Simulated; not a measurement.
Space group C2/m (No. 12). a = 8.818 Å, b = 3.240 Å, c = 7.495 Å, α = 90.00°, β = 118.94°, γ = 90.00°
```csv
atom,site,symmetry,x,y,z
Nb,4i,m,0.3407,0.5000,0.7999
P,4i,m,0.0972,0.5000,0.8986
P,4i,m,0.1344,0.0000,0.5259
```

Equation of state of this NbP$_{2}$ structure (not necessarily the ground state), with shape and atoms relaxed at each volume where symmetry leaves them free. It has no gap at any of these volumes. Method: DFT PBEsol, scalar-relativistic, plane waves, PAW.

Plane waves to 420 eV, a k mesh through Γ of 12×12×6 on the computed 6-atom cell and Gaussian smearing (0.10 eV); no spin polarisation.

| V (Å³/atom) | E − E(largest V) (meV/atom) | P (GPa) |
| --- | --- | --- |
| 14.682 | 5.86 | 11.52 |
| 15.150 | -18.53 | 5.32 |
| 15.619 | -26.11 | -0.01 |
| 16.087 | -19.24 | -4.58 |
| 16.556 | 0.00 | -8.49 |

Task: Fit a third-order Birch–Murnaghan equation to E(V).

Result: V0 = 15.62 Å³/atom, B0 = 164 GPa, B0' = 4.1.

Run times: 4 of the runs behind this (inputs of 6 atoms) took 90 s to 3.4 min of wall time each, on one thread of AMD EPYC 9R45 (Zen 5) or Intel Xeon Platinum 8375C (Ice Lake). The hosts were shared, so the times are rough. The program was a development build.
